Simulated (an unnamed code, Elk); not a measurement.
**PbS: the valence top measured from core levels**

```
CELL_PARAMETERS angstrom
2.94050 -2.90000 0.00000
2.94050 2.90000 0.00000
-1.08005 0.00000 11.70929
ATOMIC_POSITIONS crystal
Pb 0.77560 0.77560 0.63638
Pb 0.22440 0.22440 0.36362
S 0.26840 0.26840 0.59860
S 0.73160 0.73160 0.40140
```

Atoms are numbered in the order listed.

Conventional cell: a = 5.881 Å, b = 5.800 Å, c = 11.759 Å, α = 90.00°, β = 95.27°, γ = 90.00°. Pb (atom 1) is surrounded by 5 S at 2.75 to 2.98 Å. Around S (atom 3) lie 5 Pb at 2.75 to 2.98 Å.

The cell is COD entry 2106944, as deposited and not checked against the literature; nothing was relaxed.

Theory: DFT, PBE, all-electron APW+lo, Dirac cores, scalar-relativistic bands (Elk 11.2.3 with local patches).

The runs use a Γ-centred 6×6×2 k mesh, Fermi–Dirac smearing of 0.0272 eV, R·Kmax = 8 on the mean sphere radius, lmax = 10, no spin polarisation; local orbitals for empty d or f shells were added to the species files; the unnamed code's LAPW agrees with Elk's plain run of this crystal within 0.15 eV in the gap (where the two part, Elk's levels and gaps are left out).

The cell is scaled evenly. Fractional coordinates are held (clamped ions).

Sphere radii are held at Pb 2.68, S 2.11 bohr; cores are solved by the Dirac equation on point nuclei.

Only quantities that a quadratic follows smoothly over the whole series are listed; rougher ones are left out.

```tsv
ln(V/Vcell)	Pb 5p3/2 below the valence top (eV)	S 2p3/2 below the valence top (eV)
-0.0619	74.838	148.966
-0.0408	74.840	148.925
-0.0101	74.850	148.869
0.0000	74.854	148.852
0.0100	74.860	148.836
0.0198	74.865	148.819
0.0392	74.878	148.789
0.0583	74.893	148.761
```

**Question.** Fit the series: how does the valence top move against each core level?

**Answer.** Least-squares fits y = p0 + p1 x + p2 x² to the rows give Pb 5p3/2 below the valence top (eV): p1 = 0.473, p2 = 3.3; S 2p3/2 below the valence top (eV): p1 = -1.7, p2 = 2.3. Were the core levels fixed on an absolute scale, p1 would be the deformation potential of the valence top; they shift too, and differently on each atom.

**Question.** One run, at ln(V/Vcell) = -0.0202, is withheld. Predict its row.

**Answer.** The fits give 74.846, 148.887; the run gave 74.846, 148.887.

Wall times with 4 atoms in the input: unnamed code, 5.1 min, on one thread of Arm Neoverse processors. The hosts were shared, and the unnamed code was a development build.
